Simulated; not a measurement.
What DFT gives for GaMo3

```
Ga Mo
1.0
     5.01029    0.00000    0.00000
     0.00000    5.01029    0.00000
     0.00000    0.00000    5.01029
Ga Mo
2 6
Cartesian
  0.0000 0.0000 0.0000
  2.5051 2.5051 2.5051
  1.2526 0.0000 2.5051
  2.5051 3.7577 0.0000
  3.7577 0.0000 2.5051
  2.5051 1.2526 0.0000
  0.0000 2.5051 3.7577
  0.0000 2.5051 1.2526
```

Level: PBE, no spin polarisation; 420 eV; 7×7×7 Γ-centred mesh; fermi-dirac occupations (width 0.1 eV); the program, fixed geometry.

**Question.** What is the formation energy?

**Answer.** -0.15 eV an atom against the elements' usual phases (free molecules for gases, crystals otherwise, with no correction for O₂ or N₂), so it is bound against them; other compounds may still compete. Relaxing would lower it.

**Question.** What does the stress say?

**Answer.** The pressure is -5.9 GPa (compression positive), so with the atoms held at these fractions the cell would first shrink.

**Question.** What happens at the Fermi level?

**Answer.** It is a metal, with about 3.8 states/eV a cell as the mean within 0.25 eV of the Fermi level, mostly Mo d (89 %).

**Question.** Which element gives electrons and which takes them?

**Answer.** Bader charges in e: Ga -0.22, Mo +0.07. In the mean Mo gives up most and Ga takes most, against the order of Pauling's electronegativities.

**Question.** What do density and ELF say about some of the short contacts?

**Answer.** Mo–Mo at 2.51 Å: least valence density 0.56 e/Å³ and ELF 0.31 there. Ga–Mo at 2.80 Å: least valence density 0.26 e/Å³ and ELF 0.26 there. Both are smooth PAW fields, read partly inside the augmentation spheres.

Origin: a database entry at a rescaled volume.

Cost: the run behind this (8 atoms in its input) took 71 s on one thread (processor not recorded). The program was a development build.
